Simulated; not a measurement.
## BaGaSi: strain energy, fitted

BaGaSi, P-6m2, a = 4.212 Å, c = 5.043 Å. The structure is a Materials Project entry; whether it is the stable form wasn't checked. The program: PBEsol, PAW, 420 eV, Γ-centred 12×12×8 mesh on 3 atoms, Gaussian smearing 0.10 eV; no spin polarisation. Series: shear of c along a, cell held, atoms relaxed; x is the strain in per cent (engineering shear). y is the free energy over the unstrained cell, V0 = 25.828 Å³/atom. Symmetry makes y even in x.

```
x (%) y (meV/atom)
  0.0          0.00
  2.0          1.35
  4.0          5.39
  6.0         12.10
  8.0         21.45
 12.0             ?
```

Task: Fit y = c2 x² + c4 x⁴ to the other rows, turn c2 into a modulus, and predict the missing energy.

Result: Least squares on the rows shown. y = 0.33739 x² − 3.4969×10⁻⁵ x⁴. In eV per unit strain² c2 is 3.374; this is the shear stiffness (E = ½ C V0 γ²): 2 × 3.374 × 160.2 / (25.828) = 42 GPa. At x = 12.0 the fit asked for gives 47.86 meV/atom. The run gave 47.88 meV/atom, so the fit is 0.02 meV/atom too low, a small miss on the scale of the series. The form still works here, 50 % of the fitted range beyond its end.

Wall times with 3 atoms in the input, where recorded: PBEsol single point, 15 s; PBEsol relaxation (5 runs), 85 s to 2 min each. They ran on one thread (processor not recorded). The times give a sense of scale, and aren't a controlled comparison. The program was a development build.
